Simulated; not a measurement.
**Is this MgSe structure stable?**

It was relaxed at this level from a Materials Project cell.

Method: DFT PBE, scalar-relativistic, plane waves, PAW. Cutoff 420 eV, Γ-centred 8×8×8 mesh (2-atom cell), Gaussian smearing of 0.02 eV, no spin polarisation.

```yaml
crystal:
  lattice:
    - [0.00000, 2.99750, 2.99750]
    - [2.99750, 0.00000, 2.99750]
    - [2.99750, 2.99750, 0.00000]
  atoms:
    - { symbol: Mg, position: [0.00000, 0.00000, 0.00000] }
    - { symbol: Se, position: [0.25000, 0.25000, 0.25000] }
```

Formation energies are uncorrected and refer to the elements' standard structures at the same level.

Problem. These tests were run: energy against the elements; random kick, then relaxation without symmetry; phonons on a 4×4×4 q mesh. What do they show?

Solution.

```json
{"test": "energy against the elements", "result": "−1.256 eV/atom"}
{"test": "random kick, then relaxation without symmetry", "result": "returns"}
{"test": "phonons on a 4×4×4 q mesh", "result": "no imaginary mode on the mesh"}
```

It fails none of these tests. Competing phases weren't compared here.

The reference form of Se is held partly by dispersion forces, which this level lacks. The kick test ran on a coarse mesh. The run for the phonons used an 8×8×8 k mesh.

Wall-clock times, where recorded: PBE single point (2 atoms), 1.2 s; PBE cell relaxation (2 atoms), 6.1 s; PBE phonon run, 4.8 min. They ran on one thread of AMD EPYC 9B14 (Zen 4). This isn't a like-for-like benchmark. The hosts were shared with other jobs. The program was a development build.
